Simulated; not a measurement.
The system is LiVO2.

```xyz
4
Lattice="1.4186 0.8191 4.9245 -1.4186 0.8191 4.9245 0.0000 -1.6381 4.9245" Properties=species:S:1:pos:R:3 pbc="T T T"
V     0.0000    0.0000    7.3867
O     0.0000    0.0000   11.2012
O     0.0000    0.0000    3.5722
Li    0.0000    0.0000    0.0000
```

| Property | Result |
| --- | --- |
| Program | unnamed code |
| Task | single point |
| Functional | PBEsol |
| Potentials or basis | built-in PAW |
| Cutoff | 420 eV (not typed: the program's choice for these potentials) |
| k mesh | 11 × 11 × 11 |
| Occupations | fermi-dirac, width 0.05 eV |
| Spin | collinear spin, ferromagnetic start |
| Starting moments | [2.0, 0.0, 0.0, 0.0] μB |

On this cell: pressure -1.0 GPa; largest force 1.152 eV/Å; net moment 0.00 μB per cell; band gap on the k mesh none (metal or under the smearing width).

The same run follows on a disturbed copy (atoms moved at random, drawn with an rms of 0.05 Å):

```
V O Li
1.0
     1.41865    0.81906    4.92447
    -1.41865    0.81906    4.92447
     0.00000   -1.63812    4.92447
V O Li
1 2 1
Direct
  0.48441 0.52146 0.49740
  0.74341 0.77127 0.75828
  0.26491 0.22044 0.24034
  0.98982 0.99173 0.01173
```

Q: What does the disturbed cell give?

A: The energy (extrapolated to zero smearing) moves by +14.2 meV/atom; pressure -0.6 GPa; largest force 1.738 eV/Å; net moment 0.00 μB per cell; band gap on the k mesh none (metal or under the smearing width).

Forces on the atoms (eV/Å):
```
V    0.873 -0.190 -0.862
O    0.104  0.050 -0.782
O   -0.994  0.095  1.422
Li   0.017  0.045  0.221
```

Stress tensor (GPa, compression positive):
```
-3.41 -3.36 -4.63
-3.36 -4.16  0.39
-4.63  0.39  5.78
```

Caveats: semilocal functionals often make such compounds metallic where correlation or magnetic order opens a gap, which also shifts bond lengths; the PAW data sets come from PBE, with cores solved anew for the run's functional, which leaves a small shift of forces and pressure; the starting moments weren't kept; forces of over 1 eV/Å show positions far from the minimum, so gaps and moduli don't describe the material at rest (some runs).

Of two timed runs behind this (PBEsol single point; inputs of 4 atoms), the shorter needed 36 s of wall time and the longer 3.8 min, on 2 threads of Arm Neoverse V2. Launch command: `dft run input.yaml --threads 2 --pin off --max-ram 5632MiB --backend cpu --events-out ev --progress --plain --runs-dir out`. The hosts were shared, and the program was a development build.
